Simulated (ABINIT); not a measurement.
# Nb3Au in ABINIT: convergence with smearing width

The system is Nb3Au.

```xyz
8
Lattice="5.2150 0.0000 0.0000 0.0000 5.2150 0.0000 0.0000 0.0000 5.2150" Properties=species:S:1:pos:R:3 pbc="T T T"
Au    2.6075    2.6075    2.6075
Au    0.0000    0.0000    0.0000
Nb    0.0000    2.6075    1.3037
Nb    0.0000    2.6075    3.9112
Nb    2.6075    1.3037    0.0000
Nb    3.9112    0.0000    2.6075
Nb    2.6075    3.9112    0.0000
Nb    1.3037    0.0000    2.6075
```

```yaml
Program: ABINIT 10.8.3 (patched build)
Task: single point
Functional: PBEsol
Potentials_or_basis: PseudoDojo NC SR PBEsol v0.4.1 standard
Cutoff: 1116 eV
k_mesh: 3 × 3 × 3
Occupations: gaussian, width 0.272 eV
Spin: no spin polarisation
```

These are the settings of the first run; the series varies smearing width, with any setting tied to it.

Hardware: 4 MPI ranks on Arm Neoverse V2, with other jobs on the host.

```csv
smearing width,"energy less the tightest run, at zero smearing (meV/atom)",SCF cycles,CPU time (s)
0.272 eV,-8.74,14,230
0.2 eV,-4.34,13,220
0.136 eV,-1.23,13,220
0.1 eV,-0.36,13,220
0.05 eV,-0.51,13,220
0.025 eV,-0.28,12,210
0.01 eV,0.00,13,220
```

Against the tightest run, the energy stays within 1 meV/atom from 0.1 eV on. Narrower smearing needs a denser k mesh, so at a fixed mesh the narrowest width isn't the most accurate. The tightest run that finished is the yardstick and may itself not be fully converged.

Caveat, for the tightest run too: the k mesh is coarse (spacing up to 0.40 Å⁻¹), so the values aren't converged. The run has no spin-orbit coupling, so splittings on Au are missing.
